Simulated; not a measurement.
Crystal: CaGe2Pd2.

```
Pd Ge Ca
1.0
    -2.15458    2.15458    5.05605
     2.15458   -2.15458    5.05605
     2.15458    2.15458   -5.05605
Pd Ge Ca
2 2 1
Direct
  0.25000 0.75000 0.50000
  0.75000 0.25000 0.50000
  0.62379 0.62379 0.00000
  0.37621 0.37621 0.00000
  0.00000 0.00000 0.00000
```

The cell is a database's computed one.

Base run:

```yaml
Program: an electronic-structure code
Functional: LDA
Potentials_or_basis: built-in PAW
Cutoff: 420 eV
Density_cutoff: 1680 eV
k_mesh: 9 × 9 × 9
Occupations: fermi-dirac, width 0.05 eV
Spin: no spin polarisation
```

Its results: band gap on the k mesh none (metal or under the smearing width); pressure -5.4 GPa; largest force 0.294 eV/Å.

**Question.** The run is repeated on the same cell with these changes: functional from LDA to BLYP. What comes out?

**Answer.** Band gap on the k mesh none (metal or under the smearing width); pressure 7.9 GPa; largest force 0.249 eV/Å.

BLYP binds less tightly than LDA, so the same cell stands under more pressure.

Caveats: the PAW data sets come from PBE, with cores solved anew for the run's functional, which leaves a small shift of forces and pressure; the potentials were made for another functional, which shifts forces and pressure (some runs).

Not every run made on this cell is shown here.

Wall time of the runs with 5 atoms in the input: BLYP band structure, 9.7 s on 2 threads of Intel Xeon 6975P-C (Granite Rapids); LDA band structure, 17 s on 2 threads of Intel Xeon Platinum 8259CL (Skylake/Cascade Lake). This isn't a like-for-like benchmark. The hosts were shared, and the program was a development build.
